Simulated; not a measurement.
Input and command of a calculation (plane waves; scalar-relativistic PAW potentials unless the input names others):

```yaml
crystal:
  lattice:
    - [-1.5116736028, 1.5116736028, 1.662840963]
    - [1.5116736028, -1.5116736028, 1.662840963]
    - [1.5116736028, 1.5116736028, -1.662840963]
  atoms:
    - { symbol: Pt, position: [0.0, 0.0, 0.0] }
basis:
  ecutwfc: "80 eV"
kpoints:
  mp_grid: { grid: [30, 30, 30] }
hamiltonian:
  xc: pbesol
scf:
  occupations: { method: gaussian, width: 0.15 }
  max_iter: 80
output:
  forces: true
  eigenvalues: true
  stress: true
```

```bash
dft run input.yaml --threads 1 --pin off --max-ram 2560MiB --backend cpu --events-out ev --progress --plain --runs-dir out
```

Abridged log:
```
Basis set: ecut = 80 eV, 19 PW (Γ), exchange–correlation on 16×16×16 points (8 copies of the dense FFT grid, shifted against one another)
Bands: 13, of which v1, the nominal top of the filled ones, is band 9 counted from 1 (8 counted from 0)
Symmetry: 16 space group operations
k-points: 1992 of 27000
SCF iter   1: F=—  HF=-12165.053942 eV  |F-HF|=—  |Δ(HF+E_count)|=         —  Δρ=1.24e0  dr2=2.10e2  ethr=1.77e-3  ⟨swp⟩=1.0  Hψ=49200  notcnv=0
SCF iter   2: F=—  HF=-12038.627137 eV  |F-HF|=—  |Δ(HF+E_count)|=    1.26e2  Δρ=5.65e-1  dr2=3.62e1  ethr=1.77e-3  ⟨swp⟩=2.6  Hψ=69932  notcnv=0  defer=115
SCF iter   3: F=—  HF=-12012.064459 eV  |F-HF|=—  |Δ(HF+E_count)|=    2.66e1  Δρ=5.98e-2  dr2=2.01e-1  ethr=1.77e-3  ⟨swp⟩=2.1  Hψ=64856  notcnv=0  defer=70
SCF iter   4: F=—  HF=-12011.980169 eV  |F-HF|=—  |Δ(HF+E_count)|=   8.43e-2  Δρ=4.63e-3  dr2=1.77e-3  ethr=1.11e-3  ⟨swp⟩=1.0  Hψ=40341  notcnv=0  defer=9
SCF iter   5: F=—  HF=-12011.979520 eV  |F-HF|=—  |Δ(HF+E_count)|=   6.49e-4  Δρ=2.54e-4  dr2=5.86e-6  ethr=9.85e-6  ⟨swp⟩=1.0  Hψ=26780  notcnv=0  defer=9
SCF iter   6: F=—  HF=-12011.965282 eV  |F-HF|=—  |Δ(HF+E_count)|=   1.42e-2  Δρ=6.84e-5  dr2=2.98e-7  ethr=5.56e-10  ⟨swp⟩=5.2  Hψ=116054  notcnv=0
SCF iter   7: F=-12011.965282 eV  HF=-12011.965282 eV  |F-HF|=9.03e-9  |Δ(HF+E_count)|=   4.55e-8  Δρ=1.63e-5  dr2=2.53e-8  ethr=5.56e-10  ⟨swp⟩=3.0  Hψ=62385  notcnv=0
SCF 1 converged in 7 iterations: F = -12011.965282 eV  dr2 = 2.53e-8
SCF converged after 7 iterations
Free energy (F): -12011.965282 eV
Harris-Foulkes:  -12011.965282 eV  (|F-HF|=9.03e-9)
Internal energy: -12011.948702 eV  (E = F + TS)
E sigma→0 (E₀):  -12011.956992 eV
Entropy (-TS):   -0.016580 eV (-16.580 meV/atom)
Fermi energy:    33.491051 eV
--- Forces (eV/Å), atoms counted from 1 ---
  atom   1  Pt     0.00000000     0.00000000     0.00000000
--- Stress (GPa, compression-positive) ---
     -499.670600       0.000000       0.000000
        0.000000    -499.670600       0.000000
        0.000000       0.000000    -513.520447
  P = ⅓ Tr σ = -504.2872 GPa (-5042.872 kbar)
```

Find the fault.

The fault is a cutoff far too low (basis.ecutwfc: 420 → "80 eV", the first being the value of the sound run). Setting it back cures it. The log, from which this was withheld above, says: «Warning: basis.ecutwfc = 80 eV is below the records' recommended 420 eV, and the density's cutoff is lower with it unless basis.ecutrho_ratio is high enough to keep the records' density cutoff: compare with a run at a higher cutoff» The run converged all the same, with an energy at zero smearing 371.8 eV/atom above the reference's, pressure -504.29 GPa, largest force 0.000 eV/Å, no gap on the mesh, so convergence alone doesn't show that an input is right. A reference run from the same start on usual settings converged with pressure -0.36 GPa, largest force 0.000 eV/Å, no gap on the mesh.

Time: 7.8 s on 1 thread of Arm Neoverse V1, on a shared host, peak memory 0.36 GiB.